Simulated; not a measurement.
All numbers below come from DFT PBE, scalar-relativistic, plane waves, PAW. All cells share a 420 eV cutoff and Γ-centred k meshes spaced at most about 0.3 Å⁻¹ (about 0.25 or finer for metals, 2π included). No spin polarisation.

Temperature and zero-point effects are left out.

Problem. Which of these relaxed structures of ZrSeS is the lowest in energy?
A.

```cif
data_structure
_symmetry_space_group_name_H-M 'Immm'
_symmetry_Int_Tables_number 71
_cell_length_a 4.8740
_cell_length_b 5.2080
_cell_length_c 6.9595
_cell_angle_alpha 90.000
_cell_angle_beta 90.000
_cell_angle_gamma 90.000
_cell_volume 176.66
loop_
_atom_site_label
_atom_site_type_symbol
_atom_site_symmetry_multiplicity
_atom_site_Wyckoff_symbol
_atom_site_fract_x
_atom_site_fract_y
_atom_site_fract_z
_atom_site_occupancy
Zr1 Zr 2 c 0.00000 0.00000 0.50000 1
Se1 Se 2 b 0.50000 0.00000 0.00000 1
S1 S 2 d 0.50000 0.00000 0.50000 1
```

B.

```cif
data_structure
_symmetry_space_group_name_H-M 'P3m1'
_symmetry_Int_Tables_number 156
_cell_length_a 3.7410
_cell_length_b 3.7410
_cell_length_c 6.8065
_cell_angle_alpha 90.000
_cell_angle_beta 90.000
_cell_angle_gamma 120.000
_cell_volume 82.50
loop_
_atom_site_label
_atom_site_type_symbol
_atom_site_symmetry_multiplicity
_atom_site_Wyckoff_symbol
_atom_site_fract_x
_atom_site_fract_y
_atom_site_fract_z
_atom_site_occupancy
Zr1 Zr 1 a 0.00000 0.00000 0.01231 1
Se1 Se 1 c 0.66667 0.33333 0.77144 1
S1 S 1 b 0.33333 0.66667 0.21625 1
```

Solution. B. The other, A, lies 0.93 eV/atom higher. Forms: B P3m1; A Immm. Counting S or Se atoms around Zr (for each partner element, those within 1.25 times its shortest distance or 1.15 times the sum of covalent radii, where it is the nearest in units of that sum or under 1.3): B has Zr 6; A has Zr 4. Origin: A, invented; B, reached from a Materials Project cell. Shaken at random and relaxed again, B came back.

Weakly bound directions are ill-defined at this level, which has no dispersion term (P3m1, Immm), and this can change margins and order among such cells. Cells without such a test can be saddle points. Some candidate types were left out of the draw beforehand, so a known form may be missing.
